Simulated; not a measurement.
**Relaxation of Nb3Te4**

The start is Nb3Te4, a database entry, slightly rescaled. Where does it settle when we relax cell and atoms, and what is it like there?

Computed, not measured: unnamed code, DFT, r2SCAN, no spin polarisation, plane waves, PAW.

## Step 1: The structure

Symmetry: P6_3/m, No. 176, hexagonal system. The conventional cell has a = 10.578 Å, b = 10.578 Å, c = 3.615 Å, α = 90.00°, β = 90.00°, γ = 120.00°. Te (site symmetry m) is surrounded by 4 Nb at 2.74 to 2.92 Å. Nb (site symmetry m) is surrounded by 6 Te at 2.74 to 2.92 Å and 2 Nb at 2.95 Å. Around Te (site symmetry -6) lie 6 Nb at 2.85 Å.

Its coordinates follow in the input file.

The first density is read from a saved solution for the starting cell.

## Step 2: The relaxation

File input.yaml:

```yaml
crystal:
  lattice:
    - [10.578471, 0.0, 0.0]
    - [-5.289235, 9.161227, 0.0]
    - [0.0, 0.0, 3.615178]
  atoms:
    - { symbol: Te, position: [0.3389, 0.2731, 0.25] }
    - { symbol: Te, position: [0.0658, 0.3389, 0.75] }
    - { symbol: Te, position: [0.7269, 0.0658, 0.25] }
    - { symbol: Te, position: [0.6611, 0.7269, 0.75] }
    - { symbol: Te, position: [0.9342, 0.6611, 0.25] }
    - { symbol: Te, position: [0.2731, 0.9342, 0.75] }
    - { symbol: Nb, position: [0.4886, 0.1039, 0.25] }
    - { symbol: Nb, position: [0.3847, 0.4886, 0.75] }
    - { symbol: Nb, position: [0.8961, 0.3847, 0.25] }
    - { symbol: Nb, position: [0.5114, 0.8961, 0.75] }
    - { symbol: Nb, position: [0.6153, 0.5114, 0.25] }
    - { symbol: Nb, position: [0.1039, 0.6153, 0.75] }
    - { symbol: Te, position: [0.6667, 0.3333, 0.75] }
    - { symbol: Te, position: [0.3334, 0.6667, 0.25] }
  symmetry: { tolerance: 0.0003 }
kpoints:
  mp_grid: { grid: [3, 3, 8], shift: [0, 0, 0] }
magnetization:
  spin_polarized: false
scf:
  occupations: { method: fermi_dirac }
  lower_state_search: "off"
hamiltonian:
  pseudopotentials: { kind: paw }
  xc: r2scan
basis:
  ecutwfc: 500
  fft_grid_basis: typed
relax:
  max_steps: 40
  cell: { p_target: 0.0 }
  f_tol: 0.03
output:
  forces: true
  stress: true
  eigenvalues: true
  populations: true
  elf: true
  write_potential: true
  volumetric_format: npy
  dos:
    e_range: [-12, 8]
    de: 0.05
    projected: { site_lists: { Nb: [Nb], Te: [Te] } }
  bader: false
checkpoint:
  read: saved_state
```

The run is started by

```bash
$ dft run input.yaml --threads 2 --pin off --max-ram 3584MiB --backend cpu --events-out ev --progress --plain --runs-dir out
```

**Question.** What will these runs give? Wanted: moves; energy gained; largest move; cell; volume; pressure at the end; character.

The runs gave:

| quantity | value |
| --- | --- |
| moves | 3 |
| energy gained | 23.2 meV/atom |
| largest move | 0.03 Å (Nb) |
| space group (0.01 Å), before / after | P6_3/m / P6_3/m |
| cell | a = 10.807 Å, b = 10.807 Å, c = 3.665 Å, α = 90.00°, β = 90.00°, γ = 120.00° |
| volume | 26.48 Å³/atom (+5.8 %) |
| pressure at the end | 0.01 GPa |
| formation energy (elements from separate runs) | -0.56 eV/atom |
| character | metal |
| density of states, mean within 0.25 eV of the Fermi level | 5.4 per eV per cell |

The volume grew by 5.8 %, and the largest move of an atom is 0.03 Å apart from the change of the cell; the energy fell by 23.2 meV per atom. With 12 symmetry operations imposed, the end may be a saddle point towards distortions that break them. Bands cross the Fermi level: a metal; within 0.25 eV of the Fermi level the density of states averages 5.4 per eV per cell, mostly Nb d (74 %) and Te p (23 %). Against the elements' reference phases (Te trigonal tellurium, Nb bcc; separate runs with the same functional) the formation energy is -0.56 eV per atom, a bound cell by that test.

Timing: the run behind this (14 atoms in its input) took 6.7 min (wall time) on 2 threads (processor not recorded). The program was a development build.
